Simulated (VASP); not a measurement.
Runs of VASP 6.6.1 on Cd3Pt7. The cell holds a slab with vacuum, 10 atoms: a = 4.011 Å, b = 4.011 Å, c = 23.021 Å, α = 90.00°, β = 90.00°, γ = 90.00°. 

| task | level | U | cell | smearing | atoms held fixed (from 0) | LDAUTYPE | hund's J | gap on the mesh (eV) | largest force (eV/Å) |
| --- | --- | --- | --- | --- | --- | --- | --- | --- | --- |
| relaxation of the atoms | PBE+D4 | - | atoms relaxed from: the (1 0 0) slab of CdPt3, cut from the database cell, not relaxed | gaussian 0.05 eV | [0, 3, 4, 5] | - | - | none | - |
| relaxation of the atoms | RPBE+D3+U | Pt d U = 5.3 eV, J = 1.0 eV | atoms relaxed from: the (1 0 0) slab of CdPt3, cut from the database cell, not relaxed | gaussian 0.1 eV | [0, 3, 4, 5] | 2 | 1 | none | - |
| single point | PBE | - | the (1 0 0) slab of CdPt3, cut from the database cell, not relaxed | fermi-dirac 0.05 eV | - | - | - | none | 1.08 |
| work function | PBE | - | the (1 0 0) slab of CdPt3, cut from the database cell, not relaxed | gaussian 0.05 eV | - | - | - | none | (a) |

Alike in all rows: potentials or basis VASP PAW PBE potentials, release 64 (Cd, Pt); no spin polarisation; k mesh 7 × 7 × 1; cutoff (eV) 520.

Task: Estimate the missing entries.

Result: (a) 1.07.

Caveats: the PAW data sets were made with another functional, which shifts forces and pressure a little (some runs); U without spin polarisation on a metal has little footing (some runs); the U is typed as a test and isn't derived for this compound (some runs).

A k mesh can miss the band edges, and the runs leave out spin-orbit coupling on Cd, Pt.

A gap of «none» marks a metal or a gap under the smearing width.

Time and hardware: 4 timed runs behind this took 3.3 to 25 min of wall time each, on one MPI rank of Intel Xeon 6975P-C (Granite Rapids). Among them: PBE single point, 3.7 min; PBE+D4 relaxation, 19 min; RPBE+D3+U relaxation, 25 min. Launch command: `mpirun -np 1 vasp_std > vasp.out`. This isn't a like-for-like benchmark. The hosts were shared, so the times are rough.
